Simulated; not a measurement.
Computed with an electronic-structure code, DFT PBE, scalar-relativistic, plane waves, PAW. All cells share a 420 eV cutoff and Γ-centred k meshes spaced at most 0.3 Å⁻¹ (0.19 for metals, 2π included).

All energies are static (0 K, no zero-point motion). Larger cells and other orderings weren't all tried, so the list isn't exhaustive. For metals, differences of a few meV/atom aren't resolved. No run is spin-polarised.

(1) Order these relaxed structures of Y2GeRh3 by energy, lowest first, with the energy over the lowest of them.
A.

Space group P6/mmm (No. 191). a = 5.736 Å, b = 5.736 Å, c = 4.425 Å, α = 90.00°, β = 90.00°, γ = 120.00°
| atom | site | symmetry | x | y | z |
| --- | --- | --- | --- | --- | --- |
| Y | 2c | -6m2 | 0.3333 | 0.6667 | 0.0000 |
| Ge | 1a | 6/mmm | 0.0000 | 0.0000 | 0.0000 |
| Rh | 3g | mmm | 0.5000 | 0.0000 | 0.5000 |

B.

Space group R-3m:H (No. 166). a = 5.598 Å, b = 5.598 Å, c = 11.930 Å, α = 90.00°, β = 90.00°, γ = 120.00°
| atom | site | symmetry | x | y | z |
| --- | --- | --- | --- | --- | --- |
| Y | 6c | 3m | 0.3333 | 0.6667 | 0.2959 |
| Ge | 3a | -3m | 0.0000 | 0.0000 | 0.0000 |
| Rh | 9d | .2/m | 0.1667 | 0.3333 | 0.8333 |

## Answers

(1) B (0 meV/atom), A (769 meV/atom).

Run times: 5 of the runs behind this (PBE cell relaxation) took 10 s to 5.9 min of wall time each (median 32 s), on one thread of various Arm Neoverse and Intel Xeon processors (where recorded). Some hosts were shared with other jobs. The program was a development build.
